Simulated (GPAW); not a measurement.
Crystal: HgSe.

```xyz
2
Lattice="0.0000 3.0390 3.0390 3.0390 0.0000 3.0390 3.0390 3.0390 0.0000" Properties=species:S:1:pos:R:3 pbc="T T T"
Hg    0.0000    0.0000    0.0000
Se    4.5585    4.5585    4.5585
```

```yaml
Program: GPAW 26.7.0
Task: relaxation of cell and atoms
Functional: BLYP
Potentials_or_basis: PAW data sets generated in the run's folder for this functional
Cutoff: 600 eV
Basis: pw
k_mesh: 8 × 8 × 8
Occupations: fermi-dirac, width 0.05 eV
Spin: no spin polarisation
```

At the start: pressure 8.6 GPa; volume 28.07 Å³/atom.

**Question.** How do energy, volume and symmetry change on relaxing?

**Answer.** Over 5 steps the energy falls by 116.4 meV/atom and the volume is 33.11 Å³/atom (+18.0 %); space group F-43m (No. 216, to 0.05 Å).

The path:
| step | energy change (eV) | largest force (eV/Å) | pressure (GPa) | volume (Å³) |
| --- | --- | --- | --- | --- |
| 1 | 0.0000 | 0.0000 | 8.60 | 56.13 |
| 2 | -0.0862 | 0.0000 | 6.38 | 57.97 |
| 3 | -0.2270 | 0.0000 | 1.00 | 64.46 |
| 4 | -0.2326 | 0.0000 | 0.17 | 65.91 |
| 5 | -0.2328 | 0.0000 | 0.01 | 66.23 |

Final structure:
```yaml
crystal:
  lattice:
    - [0.00000, 3.21118, 3.21118]
    - [3.21118, 0.00000, 3.21118]
    - [3.21118, 3.21118, 0.00000]
  atoms:
    - { symbol: Hg, position: [0.00000, 0.00000, 0.00000] }
    - { symbol: Se, position: [0.75000, 0.75000, 0.75000] }
```

Caveat: the real-space grid changes only in steps as the cell moves; the volume moved by over 15 % at a fixed basis, so the end points are rough; the volume moved by +18 % from the deposited cell, more than functionals usually miss.

Cost: the BLYP cell relaxation behind this (2 atoms in its input) took 2 min (wall time) on one thread of Arm Neoverse V1. The host was shared with other jobs, which can slow a run.
